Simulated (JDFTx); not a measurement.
# SnS (F-43m) in JDFTx: single point with PBE

Aim: the single point of SnS with PBE.

Program: JDFTx 1.7.0 (patched build). These are calculated values, not measurements. Logs are shortened: lines on timing, memory, paths and dates and some standing lists are left out, and cuts for length are marked. The log counts tension as positive stress, the text compression.

## Step 1: The crystal as given

It takes space group F-43m (No. 216, cubic). Conventional cell: a = 6.530 Å, b = 6.530 Å, c = 6.530 Å, α = 90.00°, β = 90.00°, γ = 90.00°. Sn (site symmetry -43m) has 4 S at 2.83 Å as nearest neighbours. S (site symmetry -43m) is surrounded by 4 Sn at 2.83 Å.

Measurements of this composition are mostly on another form, of space group No. 62.

## Step 2: Single point, PBE

SnS.in reads:

```
include SnS.lattice
coords-type Lattice
include SnS.ionpos

ion-species pseudo/Sn.upf
ion-species pseudo/S.upf
elec-cutoff 36 288
elec-ex-corr gga-PBE
kpoint-folding 5 5 5
elec-smearing Fermi 0.0018374661
elec-n-bands 16
electronic-SCF nIterations 100 energyDiffThreshold 1e-09
electronic-minimize nIterations 30 energyDiffThreshold 1e-7
converge-empty-states yes
forces-output-coords Cartesian

dump-name run.$VAR
dump End Ecomponents EigStats BandEigs Kpoints Forces Stress State ElecDensity Dtot KEdensity
```

SnS.lattice reads:

```
lattice \
    0.0000000000     6.1702241380     6.1702241380 \
    6.1702241380     0.0000000000     6.1702241380 \
    6.1702241380     6.1702241380     0.0000000000
```

SnS.ionpos reads:

```
ion Sn     0.0000000000     0.0000000000     0.0000000000 1
ion S      0.2500000000     0.2500000000     0.2500000000 1
```

Potentials or basis: PseudoDojo-SR-PBE-0.5-standard with smoothed tails.

Command:

```
jdftx -c 1 -i SnS.in -o SnS.out
```

Log:

```text
*************** JDFTx 1.7.0 (patched build) ***************

Input parsed successfully to the following command list (including defaults):
[... the input with its defaults ...]

---------- Setting up symmetries ----------

Found 48 point-group symmetries of the bravais lattice
Found 24 space-group symmetries with basis
Applied RMS atom displacement 0 bohrs to make symmetries exact.

---------- Initializing the Grid ----------
R =
[            0      6.17022      6.17022  ]
[      6.17022            0      6.17022  ]
[      6.17022      6.17022            0  ]
unit cell volume = 469.821
G =
[  -0.509154   0.509154   0.509154  ]
[   0.509154  -0.509154   0.509154  ]
[   0.509154   0.509154  -0.509154  ]
Minimum fftbox size, Smin = [  68  68  68  ]
Chosen fftbox size, S = [  70  70  70  ]

---------- Initializing tighter grid for wavefunction operations ----------
R =
[            0      6.17022      6.17022  ]
[      6.17022            0      6.17022  ]
[      6.17022      6.17022            0  ]
unit cell volume = 469.821
G =
[  -0.509154   0.509154   0.509154  ]
[   0.509154  -0.509154   0.509154  ]
[   0.509154   0.509154  -0.509154  ]
Minimum fftbox size, Smin = [  48  48  48  ]
Chosen fftbox size, S = [  48  48  48  ]

---------- Exchange Correlation functional ----------
Initalized PBE GGA exchange.
Initalized PBE GGA correlation.

---------- Setting up pseudopotentials ----------
Width of ionic core gaussian charges (only for fluid interactions / plotting) set to 0

Reading pseudopotential file 'pseudo/Sn.upf':
  'Sn' pseudopotential, 'PBE' functional
  Generated using ONCVPSP code by D. R. Hamann
  14 valence electrons, 3 orbitals, 6 projectors, 1001 radial grid points, with lMax = 2
    4D    l: 2   occupation: 10.0   eigenvalue: -0.949566
    5S    l: 0   occupation:  2.0   eigenvalue: -0.387678
    5P    l: 1   occupation:  2.0   eigenvalue: -0.135764
  Core radius for overlap checks: 2.33 bohrs.

Reading pseudopotential file 'pseudo/S.upf':
  'S' pseudopotential, 'PBE' functional
  Generated using ONCVPSP code by D. R. Hamann
  6 valence electrons, 2 orbitals, 6 projectors, 1001 radial grid points, with lMax = 2
    3S    l: 0   occupation:  2.0   eigenvalue: -0.634163
    3P    l: 1   occupation:  4.0   eigenvalue: -0.257567
  Core radius for overlap checks: 1.43 bohrs.

Initialized 2 species with 2 total atoms.

Folded 1 k-points by 5x5x5 to 125 k-points.

---------- Setting up k-points, bands, fillings ----------
Adding inversion symmetry to k-mesh for non-inversion-symmetric unit cell.
Reduced to 10 k-points under symmetry.
Computing the number of bands and number of electrons
Calculating initial fillings.
nElectrons:  20.000000   nBands: 16   nStates: 10

----- Setting up reduced wavefunction bases (one per k-point) -----
average nbasis = 4843.544 , ideal nbasis = 4847.084

---------- Setting up ewald sum ----------
Optimum gaussian width for ewald sums = 2.802409 bohr.
Real space sum over 1331 unit cells with max indices [  5  5  5  ]
Reciprocal space sum over 2197 terms with max indices [  6  6  6  ]

---------- Allocating electronic variables ----------
Initializing wave functions:  linear combination of atomic orbitals
Note: number of bands (16) exceeds available atomic orbitals (13)
Sn pseudo-atom occupations:   s ( 2 )  p ( 2 )  d ( 10 )
S pseudo-atom occupations:   s ( 2 )  p ( 4 )
	FillingsUpdate:  mu: +0.239611164  nElectrons: 20.000000
LCAOMinimize: Iter:   0  F: -77.9170804400975072  |grad|_K:  8.544e-03  alpha:  1.000e+00
	FillingsUpdate:  mu: +0.212062860  nElectrons: 20.000000
LCAOMinimize: Iter:   1  F: -77.9519937847164925  |grad|_K:  3.869e-03  alpha:  2.400e-01  linmin: -3.655e-01  cgtest:  9.008e-01
LCAOMinimize: Encountered beta<0, resetting CG.
[... 11 lines of inner loops ...]
LCAOMinimize: Iter:   5  F: -77.9594104183893108  |grad|_K:  3.087e-06  alpha:  9.334e-01  linmin:  1.225e-04  cgtest: -1.423e-03
	FillingsUpdate:  mu: +0.199121667  nElectrons: 20.000000
LCAOMinimize: Iter:   6  F: -77.9594104229292952  |grad|_K:  2.688e-07  alpha:  3.725e-01  linmin: -6.319e-04  cgtest:  6.511e-03
LCAOMinimize: Converged (|Delta F|<1.000000e-06 for 2 iters).

-------- Electronic minimization -----------
Will mix electronic density at each iteration.
	FillingsUpdate:  mu: +0.199121667  nElectrons: 20.000000
	FillingsUpdate:  mu: +0.183689615  nElectrons: 20.000000
SCF: Cycle:  0   F: -77.991028892543255   dF: -3.162e-02   |Residual|: 4.066e-02   |deigs|: 9.350e-02
	FillingsUpdate:  mu: +0.181440857  nElectrons: 20.000000
SCF: Cycle:  1   F: -77.994109355055556   dF: -3.080e-03   |Residual|: 1.409e-02   |deigs|: 7.941e-03
	FillingsUpdate:  mu: +0.182004219  nElectrons: 20.000000
SCF: Cycle:  2   F: -77.994204346180027   dF: -9.499e-05   |Residual|: 6.901e-03   |deigs|: 2.255e-03
	FillingsUpdate:  mu: +0.183143385  nElectrons: 20.000000
SCF: Cycle:  3   F: -77.994224611087517   dF: -2.026e-05   |Residual|: 1.352e-03   |deigs|: 1.389e-03
	FillingsUpdate:  mu: +0.183479156  nElectrons: 20.000000
SCF: Cycle:  4   F: -77.994227739337987   dF: -3.128e-06   |Residual|: 5.411e-04   |deigs|: 5.216e-04
	FillingsUpdate:  mu: +0.183723986  nElectrons: 20.000000
SCF: Cycle:  5   F: -77.994228911667506   dF: -1.172e-06   |Residual|: 1.553e-04   |deigs|: 4.038e-04
	FillingsUpdate:  mu: +0.183735702  nElectrons: 20.000000
SCF: Cycle:  6   F: -77.994229189788300   dF: -2.781e-07   |Residual|: 4.922e-05   |deigs|: 3.450e-04
	FillingsUpdate:  mu: +0.183749594  nElectrons: 20.000000
SCF: Cycle:  7   F: -77.994229309696280   dF: -1.199e-07   |Residual|: 2.268e-05   |deigs|: 1.106e-03
	FillingsUpdate:  mu: +0.183750367  nElectrons: 20.000000
SCF: Cycle:  8   F: -77.994229339289177   dF: -2.959e-08   |Residual|: 6.216e-06   |deigs|: 6.250e-04
	FillingsUpdate:  mu: +0.183750725  nElectrons: 20.000000
SCF: Cycle:  9   F: -77.994229358203867   dF: -1.891e-08   |Residual|: 5.191e-06   |deigs|: 4.315e-04
	FillingsUpdate:  mu: +0.183750832  nElectrons: 20.000000
SCF: Cycle: 10   F: -77.994229361840027   dF: -3.636e-09   |Residual|: 5.926e-06   |deigs|: 1.510e-04
	FillingsUpdate:  mu: +0.183750866  nElectrons: 20.000000
SCF: Cycle: 11   F: -77.994229364445360   dF: -2.605e-09   |Residual|: 6.243e-06   |deigs|: 2.702e-04
	FillingsUpdate:  mu: +0.183750849  nElectrons: 20.000000
SCF: Cycle: 12   F: -77.994229365088003   dF: -6.426e-10   |Residual|: 8.474e-06   |deigs|: 2.231e-04
	FillingsUpdate:  mu: +0.183750687  nElectrons: 20.000000
SCF: Cycle: 13   F: -77.994229365257269   dF: -1.693e-10   |Residual|: 1.415e-05   |deigs|: 1.669e-04
SCF: Converged (|Delta E|<1.000000e-09 for 2 iters).

Setting wave functions to eigenvectors of Hamiltonian
Converging empty states (this may take a while):
EmptyStates: None of the convergence criteria satisfied.
|deigs|: 7.372e-04

# Stress tensor in Cartesian coordinates [Eh/a0^3]:
[  1.45066e-06            0            0  ]
[            0  1.45066e-06            0  ]
[            0            0  1.45066e-06  ]

# Ionic positions in lattice coordinates:
ion Sn   0.000000000000000   0.000000000000000   0.000000000000000 1
ion S   0.250000000000000   0.250000000000000   0.250000000000000 1

# Forces in Cartesian coordinates:
force Sn   0.000000000000000   0.000000000000000  -0.000000000000000 1
force S   0.000000000000000   0.000000000000000  -0.000000000000000 1

# Energy components:
   Eewald =      -48.5563091938004447
       EH =       25.3768703136130966
     Eloc =      -71.4383138364839567
      Enl =      -20.8347423786138535
      Exc =      -25.1176231884734307
 Exc_core =       11.8298093303315337
       KE =       50.7461039055890382
-------------------------------------
     Etot =      -77.9942050478380082
       TS =        0.0000243174192637
-------------------------------------
        F =      -77.9942293652572687

IonicMinimize: Iter:   0  F: -77.994229365257269  |grad|_K:        nan
IonicMinimize: None of the convergence criteria satisfied after 0 iterations.

#--- Lowdin population analysis ---
# oxidation-state Sn +0.474
# oxidation-state S -0.418

Dumping 'run.eigStats' ...
	eMin: -0.614590 at state 7 ( [ +0.000000 +0.400000 +0.400000 ] spin 0 )
	HOMO: +0.172904 at state 9 ( [ +0.200000 +0.400000 -0.400000 ] spin 0 )
	mu  : +0.183752
	LUMO: +0.192006 at state 7 ( [ +0.000000 +0.400000 +0.400000 ] spin 0 )
	eMax: +0.523904 at state 7 ( [ +0.000000 +0.400000 +0.400000 ] spin 0 )
	HOMO-LUMO gap: +0.019101
	Optical gap  : +0.031931 at state 7 ( [ +0.000000 +0.400000 +0.400000 ] spin 0 )
WARNING: the last solve of the electrons (or of bands or displaced states from it) ended unconverged.
Done!
```

It took 59 s on 1 thread of Arm Neoverse V1, shared host; peak memory 0.17 GiB.

Results:

```yaml
Free_energy: -2122.3311 eV
Pressure: 0.0 GPa
Band_gap_on_the_k_mesh: 0.52 eV, indirect (least direct gap 0.87 eV)
Loewdin_charges: Sn +0.47; S -0.42 e
```

Levels at points of the mesh, in eV from the valence-band top:
| k point | band 6 | band 7 | band 8 | band 9 | band 10 | band 11 | band 12 | band 13 | band 14 |
| --- | --- | --- | --- | --- | --- | --- | --- | --- | --- |
| (0.00, 0.00, 0.00) | -12.72 | -4.75 | -2.13 | -2.13 | -2.13 | 2.06 | 2.06 | 2.06 | 5.70 |

Caveat: the k mesh is coarse; the empty levels aren't tightly converged; spin-orbit coupling is left out, which moves the levels of the heavy elements; an odd mesh through Γ misses points on the zone boundary, where band edges often lie.
